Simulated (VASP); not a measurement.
Crystal: HfS2.

```
Hf S
1.0
     3.63966    0.00000    0.00000
    -1.81983    3.15204    0.00000
     0.00000    0.00000    6.05556
Hf S
1 2
Direct
  0.00000 0.00000 0.00000
  0.33333 0.66667 0.23605
  0.66667 0.33333 0.76395
```

The cell is a database's computed one.

```yaml
Program: VASP 6.6.1
Task: relaxation of cell and atoms
Functional: PBE
Potentials_or_basis: VASP PAW PBE potentials, release 54 (Hf, S)
Cutoff: 580 eV
k_mesh: 8 × 8 × 5
Occupations: fermi-dirac, width 0.05 eV
Spin: no spin polarisation
```

At the start: pressure 1.0 GPa; volume 23.16 Å³/atom.

Q: How do energy, volume and symmetry change on relaxing?

A: Over 28 steps the energy falls by 6.1 meV/atom and the volume is 25.42 Å³/atom (+9.8 %); space group P-3m1 (No. 164, to 0.05 Å).

Step by step:
```
step  energy change (eV)  largest force (eV/Å)  pressure (GPa)  volume (Å³)
   1              0.0000                0.1156            0.96        69.47
   2             -0.0003                0.2342           -1.22        70.88
   3             -0.0031                0.0634           -0.18        70.18
   4             -0.0051                0.0832           -0.04        70.21
   5             -0.0060                0.1059            0.15        70.24
   6             -0.0074                0.0857            0.22        70.50
   7             -0.0108                0.0206            0.36        71.26
   8             -0.0138                0.1114            0.76        72.81
   9             -0.0144                0.0954            0.65        73.03
  10             -0.0158                0.0472            0.22        73.69
  11             -0.0161                0.0457           -0.49        75.01
  12             -0.0163                0.0083           -0.21        74.49
  13             -0.0165                0.0125           -0.20        74.60
  14             -0.0171                0.0217           -0.20        74.91
  15             -0.0177                0.0394           -0.17        75.52
  16             -0.0176                0.0693           -0.09        76.74
  17             -0.0179                0.0487           -0.13        76.04
  18             -0.0181                0.0009            0.16        76.00
  19             -0.0181                0.0108            0.08        76.01
  20             -0.0182                0.0040            0.07        76.11
  21             -0.0182                0.0047            0.03        76.24
  22             -0.0182                0.0041            0.01        76.22
  23             -0.0182                0.0001            0.04        76.16
  24             -0.0182                0.0012            0.04        76.20
  25             -0.0182                0.0026            0.05        76.21
  26             -0.0182                0.0033            0.04        76.22
  27             -0.0182                0.0096           -0.04        76.29
  28             -0.0182                0.0018            0.00        76.25
```

Final structure:
```yaml
crystal:
  lattice:
    - [3.63727, 0.00000, 0.00000]
    - [-1.81864, 3.14997, 0.00000]
    - [0.00000, 0.00000, 6.65475]
  atoms:
    - { symbol: Hf, position: [0.00000, 0.00000, 0.00000] }
    - { symbol: S, position: [0.33333, 0.66667, 0.21700] }
    - { symbol: S, position: [0.66667, 0.33333, 0.78300] }
```

Caveat: this functional lacks dispersion, which binds the layers, so the pressure and a relaxed spacing across them are unreliable.

Run time: the PBE cell relaxation behind this (3 atoms in its input) needed 4.4 min on one MPI rank of Intel Xeon Platinum 8488C (Sapphire Rapids). The command was `mpirun -np 1 vasp_std > vasp.out`. The host was shared with other jobs, which can slow a run.
